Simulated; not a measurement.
# ZrRu under changes of volume

One of the cells (17.212 Å³/atom); the others are scaled copies at fixed shape and fractional positions:

```
CELL_PARAMETERS angstrom
3.25300 0.00000 0.00000
0.00000 3.25300 0.00000
0.00000 0.00000 3.25300
ATOMIC_POSITIONS crystal
Ru 0.00000 0.00000 0.00000
Zr 0.50000 0.50000 0.50000
```

```yaml
Program: an electronic-structure code
Functional: PBE
Potentials_or_basis: all-electron LAPW, scalar-relativistic
Cutoff: 249 eV (chosen from the basis error)
Basis_error_allowed: 0.0005 eV/atom
k_mesh: 8 × 8 × 8
Occupations: fermi-dirac, width 0.05 eV
Spin: no spin polarisation
```

```tsv
volume (Å³/atom)	energy over the lowest point (meV/atom)	pressure (GPa)
16.179	58.74	16.1
16.523	29.71	11.1
16.867	10.90	6.6
17.212	1.30	2.5
17.556	0.00	-1.1
17.900	?	?
18.244	18.96	-7.4
```

Q: What does the run at 17.900 Å³/atom give?

A: Energy over the lowest point 6.15 meV/atom; pressure -4.4 GPa.

Worked out: A Birch-Murnaghan fit of order 3 (a polynomial in V^(-2/3)) to the other rows has its minimum at 17.44 Å³/atom with B0 = V·E''(V) = 182 GPa and B' = 4.4. It gives 6.13 meV/atom at 17.900 Å³/atom, against the run's 6.15, and -dE/dV = -4.5 GPa, against -4.4.

Energies are extrapolated to zero smearing.

The runs don't all hold the same shells in valence.

Timing: 7 timed runs behind this (PBE single point; inputs of 2 atoms) took 15 to 20 s of wall time each (median 18 s), on one thread of Intel Xeon Platinum 8259CL (Skylake/Cascade Lake). Launch command: `dft run input.yaml --threads 1 --pin off --max-ram 3072MiB --backend cpu --events-out ev --progress --plain --runs-dir out`. The hosts were shared, so the times are rough. The program was a development build.
